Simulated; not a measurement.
The cell is a 4-atom cell of NaScO2 started from a crystallographic database; cell and atoms were relaxed with r2SCAN. The symmetry is R-3m (No. 166, trigonal); a = 3.157 Å, c = 16.185 Å in the conventional setting, 11.64 Å³ an atom. Around Na lie 6 O at 2.42 Å; around Sc lie 6 O at 2.13 Å; around O lie 3 Sc at 2.13 Å and 3 Na at 2.42 Å.

```
CELL_PARAMETERS angstrom
1.57831 0.91123 5.39498
-1.57831 0.91123 5.39498
0.00000 -1.82247 5.39498
ATOMIC_POSITIONS crystal
Na 0.50000 0.50000 0.50000
Sc 0.00000 0.00000 0.00000
O 0.26516 0.26516 0.26516
O 0.73484 0.73484 0.73484
```

5 runs of the program on this cell differ in the functional (and in the settings that go with it). Levels are in eV from each run's valence top; v1 is the last filled band, c1 the first empty one.

Run A, mean stress 0.0 GPa (compression positive):
```tsv
point	v4	v3	v2	v1	c1	c2
Γ	-1.97	-0.27	0.00	0.00	5.63	5.63
T	-1.93	-1.46	-0.07	-0.07	5.65	5.65
H₂	-2.05	-1.39	-1.19	-0.84	5.64	6.27
```

Run B, mean stress +3.4 GPa (compression positive):
```tsv
point	v4	v3	v2	v1	c1	c2
Γ	-1.96	-0.28	0.00	0.00	5.09	5.09
T	-1.92	-1.50	-0.07	-0.07	5.11	5.11
H₂	-2.04	-1.38	-1.19	-0.83	5.10	5.72
```

Run C, mean stress -0.2 GPa (compression positive):
```tsv
point	v4	v3	v2	v1	c1	c2
Γ	-2.09	-0.27	0.00	0.00	6.82	7.06
T	-2.04	-1.51	-0.08	-0.08	7.08	7.08
H₂	-2.23	-1.48	-1.27	-0.92	7.03	7.70
```

Run D, mean stress -0.3 GPa (compression positive):
```tsv
point	v4	v3	v2	v1	c1	c2
Γ	-2.11	-0.28	0.00	0.00	7.55	7.82
T	-2.07	-1.53	-0.08	-0.08	7.85	7.85
H₂	-2.26	-1.50	-1.28	-0.93	7.80	8.47
```

Run E, mean stress -6.3 GPa (compression positive):
```tsv
point	v4	v3	v2	v1	c1	c2
Γ	-1.99	-0.29	0.00	0.00	5.00	5.00
T	-1.95	-1.57	-0.07	-0.07	5.02	5.02
H₂	-2.08	-1.41	-1.21	-0.85	5.00	5.64
```

Task: Match the runs to LDA, PBE, r2SCAN, HSE06, PBE0.

Result: A is r2SCAN, B is PBE, C is HSE06, D is PBE0, E is LDA. In order of the gap: LDA 3.94, PBE 4.07, r2SCAN 4.59, HSE06 5.83, PBE0 6.59 eV.

The values are computed, spin-unpolarised, and not measurements.

The program warns that its thresholds are loose for a hybrid's stress.

Wall time of the runs with 4 atoms in the input: LDA single point, 3.7 s; PBE band structure, 4.2 s; r2SCAN single point, 6.6 s; PBE relaxation, 10 s; r2SCAN relaxation, 15 s; PBE0 single point, 1.9 min; HSE06 single point, 2.1 min. They ran on 2 threads (processor not recorded). Launch command: `dft run input.yaml --threads 2 --pin off --max-ram 2211MiB --backend cpu --events-out ev --progress --plain --runs-dir out`. This isn't a like-for-like benchmark. The program was a development build.
